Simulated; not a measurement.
One structure, 3 elements: BeCl2, BeBr2, BeI2

Plane-wave DFT with scalar-relativistic PAW potentials, cutoff 420 eV, Γ-centred meshes chosen by cell and gap, Gaussian smearing with energies taken to zero width. Every cell was relaxed (cell and atoms) in a run of its own, within the symmetry of its start. Functional: PBEsol.

All members share space group Ibam and the same sites; only the element on one set of sites changes (Cl, Br, I). Members needn't be the stable form of their composition. Energies over the elements, where given, are against the elements' standard states in the same functional (H₂, N₂, O₂ and halogens uncorrected, Hg as a solid). The first member:

Space group Ibam (No. 72). a = 5.623 Å, b = 10.420 Å, c = 5.199 Å, α = 90.00°, β = 90.00°, γ = 90.00°
| atom | site | symmetry | x | y | z |
| --- | --- | --- | --- | --- | --- |
| Be | 4a | 222 | 0.0000 | 0.0000 | 0.2500 |
| Cl | 8j | ..m | 0.6947 | 0.6052 | 0.5000 |

```csv
compound,V (Å³/atom),a (Å),b (Å),c (Å),gap on mesh (eV),energy over elements (eV/atom)
BeCl2,25.39,5.623,10.420,5.199,6.31,-1.482
BeI2,35.29,6.191,11.389,6.006,3.93,-0.546
```

**Question.** Predict the member with Br.

**Answer.** V (Å³/atom) 29.09, a (Å) 5.839, b (Å) 10.841, c (Å) 5.514, gap on mesh (eV) 5.17, energy over elements (eV/atom) -1.012. Interpolating linearly in period between Cl and I would give 30.34 Å³/atom (4.3 % too large) and a gap of 5.12 eV, with -1.014 eV/atom over the elements. Over the whole series the volume grows at each step down the group; the gap narrows; binding against the elements weakens. The p levels of the anion rise down the group and lift the valence band, the usual cause of such narrowing. Less electronegative, larger anions gain less from charge transfer and lattice energy, in line with the weaker binding.

Spin-orbit coupling is left out, which matters for the bands of heavy elements. Each cell of BeBr2, BeCl2, BeI2 holds chains, and where no dispersion correction was added their binding is poorly described.

Time and hardware: 7 timed runs behind this (inputs of 2 to 6 atoms) took 0.98 s to 3.4 min of wall time each (median 8 s), on 1 to 4 threads of Arm Neoverse V1 or Intel Xeon Platinum 8488C (Sapphire Rapids), where recorded. Launch command of the longest: `dft run input.yaml --threads 1 --pin off --max-ram 2560MiB --backend cpu --events-out ev --progress --plain --runs-dir out`. Some hosts were shared with other jobs. The program was a development build.
